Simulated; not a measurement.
Runs of the program on NbAl3. It takes space group I4/mmm (No. 139, tetragonal). The conventional cell has a = 3.834 Å, b = 3.834 Å, c = 8.585 Å, α = 90.00°, β = 90.00°, γ = 90.00°. Nb (site symmetry 4/mmm) has 12 Al at 2.71 to 2.88 Å as nearest neighbours. Around Al (site symmetry -4m2) lie 8 Al at 2.71 to 2.88 Å and 4 Nb at 2.88 Å. Around Al (site symmetry 4/mmm) lie 4 Nb at 2.71 Å and 8 Al at 2.88 Å. The cell comes from a database or a generator and needn't be the stable form of this composition.

| level | cutoff (eV) | gap on the mesh (eV) | pressure (GPa) | relaxed volume (Å³/atom) |
| --- | --- | --- | --- | --- |
| BLYP | 420 | none | 0.0 | (a) |
| r2SCAN | 500 | none | 0.0 | 15.76 |
| PBE+D3(BJ)-ATM | 420 | none | 0.0 | 15.52 |
| PBE | 420 | none | 0.0 | 16.02 |
| PBE+D3(BJ) | 420 | none | 0.0 | (b) |

Alike in all rows: task relaxation of cell and atoms; potentials or basis built-in PAW; no spin polarisation; cell relaxed; k mesh 10 × 10 × 10; smearing fermi-dirac 0.05 eV.

Problem. Estimate the missing entries.

Solution. (a) 16.53; (b) 15.44.

Caveats: the plane-wave basis is chosen anew once the cell has moved, so the energies of steps on either side of that aren't comparable; the PAW data sets come from PBE, with cores solved anew for the run's functional, which leaves a small shift of forces and pressure (some runs); pairwise dispersion overbinds metals, which lowers pressure and volume (some runs).

A k mesh can miss the band edges, and the runs leave out spin-orbit coupling on Nb.

A gap of «none» marks a metal or a gap under the smearing width.

Run times: 5 timed runs behind this (inputs of 4 atoms) took 7.4 to 17 s of wall time each (median 10 s), on 2 threads of Intel Xeon Platinum 8488C (Sapphire Rapids). Of these: PBE cell relaxation, 7.4 s; PBE+D3(BJ) cell relaxation, 9.6 s; BLYP cell relaxation, 14 s; r2SCAN cell relaxation, 17 s. The times give a sense of scale, and aren't a controlled comparison. The hosts were shared with other jobs. The program was a development build.
